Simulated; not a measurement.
NaTaO₃, one structure, two calculations

Cell: a computed structure from the Materials Project (it need not be an observed phase).

```yaml
crystal:
  lattice:
    - [0.00000, 5.24880, 5.24880]
    - [5.24880, 0.00000, 5.24880]
    - [5.24880, 5.24880, 0.00000]
  atoms:
    - { symbol: Na, position: [0.12500, 0.62500, 0.62500] }
    - { symbol: Na, position: [0.62500, 0.62500, 0.62500] }
    - { symbol: Na, position: [0.62500, 0.62500, 0.12500] }
    - { symbol: Na, position: [0.62500, 0.12500, 0.62500] }
    - { symbol: Ta, position: [0.12500, 0.12500, 0.12500] }
    - { symbol: Ta, position: [0.62500, 0.12500, 0.12500] }
    - { symbol: Ta, position: [0.12500, 0.12500, 0.62500] }
    - { symbol: Ta, position: [0.12500, 0.62500, 0.12500] }
    - { symbol: O, position: [0.80511, 0.19489, 0.19489] }
    - { symbol: O, position: [0.44489, 0.05511, 0.44489] }
    - { symbol: O, position: [0.44489, 0.44489, 0.05511] }
    - { symbol: O, position: [0.05511, 0.05511, 0.44489] }
    - { symbol: O, position: [0.05511, 0.44489, 0.05511] }
    - { symbol: O, position: [0.19489, 0.80511, 0.80511] }
    - { symbol: O, position: [0.05511, 0.44489, 0.44489] }
    - { symbol: O, position: [0.19489, 0.80511, 0.19489] }
    - { symbol: O, position: [0.80511, 0.80511, 0.19489] }
    - { symbol: O, position: [0.19489, 0.19489, 0.80511] }
    - { symbol: O, position: [0.80511, 0.19489, 0.80511] }
    - { symbol: O, position: [0.44489, 0.05511, 0.05511] }
```

Atoms are numbered from 1 in the order listed; like atoms form one site, named after its first atom.

First run. Level of theory: DFT, PBE, plane waves and PAW, scalar-relativistic, 420 eV cutoff, Γ-centred 4×4×4 k-points, Fermi–Dirac smearing 0.02 eV.

| site | atom | V_zz (10²¹ V/m²) | η |
| --- | --- | --- | --- |
| Na | 1 | 2.29 | 0.00 |
| Ta | 5 | 10.91 | 0.00 |
| O | 9 | -1.24 | 0.11 |

Second run. The same atoms and settings, except that spin–orbit coupling is included (fully relativistic PAW files).

Problem. What does the second run give?

Solution. 

```json
{"site": "Na", "atom": "1", "V_zz": "2.29", "η": "0.00", "change of V_zz": "0.00"}
{"site": "Ta", "atom": "5", "V_zz": "10.79", "η": "0.00", "change of V_zz": "-0.12"}
{"site": "O", "atom": "9", "V_zz": "-1.28", "η": "0.17", "change of V_zz": "-0.04"}
```

The largest change of V_zz is on Ta, from 10.91 to 10.79. In per cent, |V_zz| changes by 0 on Na, -1 on Ta, +3 on O (all sites that start above 0.5).

With these PAW files V_zz is typically within 2 to 3 % of all-electron values, but misses above 10 % occur on Ta.

Run times: of two timed runs behind this (inputs of 20 atoms), the shorter took 21 s of wall time and the longer 3.7 min, on one thread of Arm Neoverse V2. Launch command: `dft run input.yaml --threads 1 --pin off --max-ram 2560MiB --backend cpu --events-out ev --progress --plain --runs-dir out`. The hosts were shared with other jobs. The program was a development build.
